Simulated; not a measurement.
Crystal: BiO.

```
Bi O
1.0
     1.99990    1.15464    3.12233
    -1.99990    1.15464    3.12233
     0.00000   -2.30928    3.12233
Bi O
1 1
Direct
  0.00727 0.00727 0.00727
  0.26773 0.26773 0.26773
```

The cell comes from a database or a generator and needn't be the stable form of this composition.

Base run:

```yaml
Program: an electronic-structure code
Functional: LDA
Potentials_or_basis: all-electron LAPW, scalar-relativistic
Cutoff: 295 eV
Density_cutoff: 1181 eV
Basis_error_allowed: 0.001 eV/atom
k_mesh: 8 × 8 × 8
Occupations: fermi-dirac, width 0.05 eV
Spin: no spin polarisation
```

Its results: band gap on the k mesh none (metal or under the smearing width); pressure -5.0 GPa; largest force 0.044 eV/Å.

Task: After a change of settings the same cell gave: band gap on the k mesh none (metal or under the smearing width); pressure 0.4 GPa; largest force 0.014 eV/Å. Which change was it?
A. functional from LDA to PBEsol
B. functional from LDA to PBE
C. functional from LDA to r2SCAN
D. functional from LDA to PBEsol; potentials or basis from all-electron LAPW, scalar-relativistic to all-electron PAW datasets made for the crystal

Result: B.

PBE binds less tightly than LDA, so the same cell stands under more pressure.

Caveats: spin-orbit coupling is left out, which moves the levels of the heavy elements; an odd number of electrons without spin polarisation forces a metal; a magnetic or distorted state may lie lower.

Not every run made on this cell is shown here.

Run times: 11 timed runs behind this (inputs of 2 atoms) needed 17 to 75 s of wall time each (median 52 s), on one thread of various Arm Neoverse and Intel Xeon processors. Among them: LDA band structure, 41 s; PBE band structure, 46 s; PBEsol single point, 51 s; r2SCAN band structure, 52 s; PBE single point, 59 s; PBEsol band structure (2 runs), 73 to 75 s each. This isn't a like-for-like benchmark. The hosts were shared, so the times are rough. The program was a development build.
